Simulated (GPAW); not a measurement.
CrBr2:

```
Br Cr
1.0
     3.74467   -1.83106    0.00000
     3.74467    1.83106    0.00000
    -0.72685    0.00000    6.46595
Br Cr
2 1
Direct
  0.35423 0.35423 0.76677
  0.64577 0.64577 0.23323
  0.00000 0.00000 0.00000
```

The cell is a database's computed one.

Base run:

| Item | Value |
| --- | --- |
| Program | GPAW 26.7.0 |
| Functional | LDA |
| Potentials or basis | the program's PAW data sets (release 1.2.1) made for this functional |
| Cutoff | 600 eV |
| Basis | pw |
| k mesh | 5 × 5 × 3 |
| Occupations | fermi-dirac, width 0.05 eV |
| Spin | collinear spin, ferromagnetic start |
| Starting moments | [0.0, 0.0, 3.0] μB |

Its results: band gap on the k mesh 0.35 eV, indirect (least direct gap 0.50 eV); pressure -4.2 GPa; net moment 4.00 μB per cell; site moments Br -0.02; Cr +3.45 μB; largest force 0.559 eV/Å.

Question: The run is repeated on the same cell with these changes: functional from LDA to PBEsol; potentials or basis from the program's PAW data sets (release 1.2.1) made for this functional to PAW data sets generated in the run's folder for this functional. What comes out?

Answer: Band gap on the k mesh 0.46 eV, indirect (least direct gap 0.60 eV); pressure -2.2 GPa; net moment 4.00 μB per cell; site moments Br -0.03; Cr +3.46 μB; largest force 0.345 eV/Å.

Caveats: the mesh misses the band edges, which the band path finds closer together; this functional lacks dispersion, which binds the layers, so the pressure and a relaxed spacing across them are unreliable (some runs).

Wall time of the runs with 3 atoms in the input: LDA band structure, 7.1 min; PBEsol band structure, 7.4 min. They ran on one thread of Intel Xeon at 2.5 GHz (Skylake/Cascade Lake). This isn't a like-for-like benchmark. The hosts were shared with other jobs, which can slow a run.
